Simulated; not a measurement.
## GdSF

**The experiment.** The Crystallography Open Database holds a cell as deposited of tetragonal GdSF (space group P4/nmm), temperature not stated (2001): a, c = 3.830, 6.853 Å, 16.75 Å³/atom.

Level of theory: DFT, PBE+U (U_eff = 6 eV on Gd 4f), scalar-relativistic, collinear spin; plane waves to 420 eV with PAW datasets, Γ-centred 6×6×4 mesh, 0.05 eV Gaussian smearing. The datasets are the program's generated set soft_2.

Space group P4/nmm:1 (No. 129). a = 3.854 Å, b = 3.854 Å, c = 6.932 Å, α = 90.00°, β = 90.00°, γ = 90.00°
```tsv
atom	site	symmetry	x	y	z
Gd	2c	4mm	0.5000	0.0000	0.2305
S	2c	4mm	0.5000	0.0000	0.6445
F	2a	-4m2	0.0000	0.0000	0.0000
```

The chain of runs began from a cell as deposited in COD, expanded in volume.

Magnetic state: ferromagnetic, site spin moments Gd 6.93; S -0.05 μB.

The cell above was scaled in volume, and shape and atoms were relaxed at each volume within its symmetry. Energies are counted from the cell above.

| V (Å³/atom) | ΔE (meV/atom) | P from the stress (GPa) |
| --- | --- | --- |
| 16.216 | 18.51 | 6.56 |
| 16.474 | 9.60 | 4.59 |
| 16.817 | 2.37 | 2.20 |
| 17.160 | 0.00 | 0.04 |
| 17.503 | 2.03 | -1.89 |
| 17.847 | 7.95 | -3.63 |
| 18.361 | 23.35 | -5.91 |
| 18.876 | 45.55 | -7.85 |

Question: Do the energies and the pressures agree? Compare −ΔE/ΔV between neighbouring points (1 meV/Å³ = 0.1602 GPa) with the mean of their pressures.

Answer: 
```
interval (Å³/atom)  −ΔE/ΔV (GPa)  mean P (GPa)
    16.22 to 16.47           5.6           5.6
    16.47 to 16.82           3.4           3.4
    16.82 to 17.16           1.1           1.1
    17.16 to 17.50          -0.9          -0.9
    17.50 to 17.85          -2.8          -2.8
    17.85 to 18.36          -4.8          -4.8
    18.36 to 18.88          -6.9          -6.9
```
They differ by 0.03 GPa at most.

Question: What do the two routes give for V0, B0 and B0′?

Answer: A third-order Birch–Murnaghan fit of the energies: V0 = 17.17 Å³/atom, B0 = 102 GPa, B0′ = 4.3. A polynomial of P in ln V, with B = −dP/d ln V at P = 0: V0 = 17.17 Å³/atom, B0 = 102 GPa, B0′ = 4.3.

B0·V0 = 101.6 GPa × 17.17 Å³ = 10.89 eV/atom sets the scale: near the minimum ΔE ≈ ½ B0 V0 x², with x = V/V0 − 1, and a pressure of 1.0 GPa squeezes the volume by about 1 %. At the ends of the curve: x = −5.5 % predicts 16.7 meV/atom and the run gives 18.5; x = +10.0 % predicts 53.9 meV/atom and the run gives 45.5. Compression costs more and expansion less than the parabola says, since the crystal stiffens as it shrinks; B0′ measures that.

**Against experiment.** PBE+U gives 3.854, 6.932 Å and 17.16 Å³/atom, +2.4 % in volume (+0.8 % in length) from the database's cell. PBE tends to overestimate volumes, and a Hubbard U, which takes the open shell out of the bonding, usually adds to that.

For elements this heavy, spin–orbit coupling would shift levels and gaps; it isn't included here. The run wasn't fully tested for a lower electronic state. Site moments are of spin, integrated over atomic spheres.

Run times: 8 of the runs behind this (inputs of 6 atoms) took 30 to 41 s of wall time each (median 36 s), on 4 threads of Arm Neoverse V1. Launch command: `dft run input.yaml --threads 4 --pin off --max-ram 8192MiB --backend cpu --events-out ev --progress --plain --runs-dir out`. The hosts were shared with other jobs. The program was a development build.
